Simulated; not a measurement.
# What is wrong with this input? (Ti₂AlC)

The input below was meant for crystalline Ti₂AlC, with PBE, plane waves and PAW.

```yaml
crystal:
  lattice:
    - [3.0574483753, 0.0, 0.0]
    - [-1.5287241876, 2.6478279638, 0.0]
    - [0.0, 0.0, 13.68598019]
  atoms:
    - { symbol: Ti, position: [0.3333333333, 0.6666666667, 0.08401311] }
    - { symbol: Ti, position: [0.6666666667, 0.3333333333, 0.58401311] }
    - { symbol: Ti, position: [0.6666666667, 0.3333333333, 0.91598689] }
    - { symbol: Ti, position: [0.3333333333, 0.6666666667, 0.41598689] }
    - { symbol: Al, position: [0.3333333333, 0.6666666667, 0.75] }
    - { symbol: Al, position: [0.6666666667, 0.3333333333, 0.25] }
    - { symbol: C, position: [0.0, 0.0, 0.0] }
    - { symbol: C, position: [0.0, 0.0, 0.5] }
basis:
  ecutwfc: 90
kpoints:
  mp_grid: { grid: [12, 12, 4] }
hamiltonian:
  xc: pbe
scf:
  occupations: { method: gaussian, width: 0.1 }
  max_iter: 64
output:
  forces: true
  stress: true
  eigenvalues: true
```

Command:

```bash
dft run input.yaml --threads 2 --pin off --max-ram 5120MiB --backend cpu --events-out ev --progress --plain --runs-dir out
```

The program printed (HF is the Harris–Foulkes energy, dr2 the density residual in eV):

```text
Warning: basis.ecutwfc = 90 eV is below the records' recommended 420 eV, and the density's cutoff is lower with it unless basis.ecutrho_ratio is high enough to keep the records' density cutoff: compare with a run at a higher cutoff
Pseudopotential: Ti, paw, valence charge 12, recommended cutoff 420 eV (normal)
Pseudopotential: Al, paw, valence charge 3, recommended cutoff 420 eV (normal)
Pseudopotential: C, paw, valence charge 4, recommended cutoff 420 eV (normal)
Crystal: 8 atoms, lattice volume = 110.796 Å³
Basis set: ecut = 90 eV, 231 PW (Γ), exchange–correlation on 20×20×90 points (8 copies of the dense FFT grid, shifted against one another)
Bands: 39, of which v1, the nominal top of the filled ones, is band 31 counted from 1 (30 counted from 0)
Symmetry: 24 space group operations
Space group: P63/mmc (ITA 194), of the structure as read, at distance tolerance 4.8e-5 Å
k-points: 57 of 576
Initial density: superposition of atomic densities, corrected by the library's trained network
SCF iter   1: HF=-11251.500477 eV  Δρ=4.87e-1  dr2=2.24e2
SCF iter   2: HF=-11153.897639 eV  Δρ=2.95e-1  dr2=8.74e1
SCF iter   3: HF=-11097.223904 eV  Δρ=2.78e-2  dr2=9.23e-1
SCF iter   4: HF=-11097.393550 eV  Δρ=3.72e-3  dr2=2.62e-2
   ...
SCF iter   7: HF=-11097.396457 eV  Δρ=5.78e-5  dr2=4.15e-6
SCF iter   8: HF=-11097.396456 eV  Δρ=1.14e-5  dr2=1.80e-7
SCF iter   9: F=-11097.396456 eV  HF=-11097.396456 eV  Δρ=2.48e-6  dr2=8.67e-9
SCF 1 converged in 9 iterations: F = -11097.396456 eV  dr2 = 8.67e-9
SCF converged after 9 iterations
Free energy (F): -11097.396456 eV
E sigma→0 (E₀):  -11097.388736 eV
Entropy (-TS):   -0.015439 eV (-1.930 meV/atom)
Fermi energy:    14.467155 eV
--- Forces (eV/Å), atoms counted from 1 ---
  atom   1  Ti    -0.00000000     0.00000000     3.32090466
  atom   2  Ti     0.00000000    -0.00000000     3.32090466
  atom   3  Ti     0.00000000    -0.00000000    -3.32090466
  atom   4  Ti    -0.00000000     0.00000000    -3.32090466
  atom   5  Al     0.00000000    -0.00000000     0.00000000
  atom   6  Al    -0.00000000     0.00000000     0.00000000
  atom   7  C     -0.00000000     0.00000000     0.00000000
  atom   8  C      0.00000000     0.00000000     0.00000000
--- Stress (GPa, compression-positive) ---
       15.556732       0.000000       0.000000
        0.000000      15.556732       0.000000
        0.000000       0.000000      14.947921
  P = ⅓ Tr σ = 15.3538 GPa (153.538 kbar)
```

Question: The run finished without an error. What is wrong all the same?

Answer: The fault is a cutoff far under the potentials' need. The plane waves can't represent the pseudo-wavefunctions. The cure is the recommended cutoff.

The change to the input (which also takes the iteration limit of the reference run):

```diff
 basis:
-  ecutwfc: 90
+  ecutwfc: 420
 scf:
-  max_iter: 64
```

The mended run converges, with a largest force of 0.136 eV/Å, a pressure of 1.09 GPa. The faulty run's energy lay 60.49 eV per atom higher.

The mended run took 7.8 s on 2 threads of Intel(R) Xeon(R) Processor @ 2.70GHz, with other jobs on the host, peak memory 0.54 GiB.